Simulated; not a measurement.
Slab: Te2Mo, a slab with vacuum.

```
CELL_PARAMETERS angstrom
3.56023 0.00000 0.00000
-1.78012 3.08325 0.00000
0.00000 0.00000 17.52406
ATOMIC_POSITIONS crystal
Te 0.33333 0.66667 0.10214
Te 0.33333 0.66667 0.89786
Mo 0.00000 0.00000 0.00000
```

Base run:

| Property | Result |
| --- | --- |
| Program | unnamed code |
| Functional | PBEsol |
| Potentials or basis | all-electron LAPW, scalar-relativistic |
| Cutoff | 239 eV (chosen from the basis error) |
| Basis error allowed | 0.002 eV/atom |
| k mesh | 9 × 9 × 2 |
| Occupations | fermi-dirac, width 0.05 eV |
| Spin | no spin polarisation |

Its results: band gap on the k mesh 1.05 eV, direct; largest force 0.175 eV/Å.

Problem. The run is repeated on the same cell with these changes: functional from PBEsol to r2SCAN. What comes out?

Solution. Band gap on the k mesh 1.12 eV, direct; largest force 0.007 eV/Å.

Caveats: spin-orbit coupling is left out, which moves the levels of the heavy elements.

Wall-clock times with 3 atoms in the input: PBEsol band structure, 71 s; r2SCAN band structure, 83 s. They ran on 2 threads of Arm Neoverse V1. Each time covers all that its run computed. The hosts were shared, so the times are rough. The program was a development build.
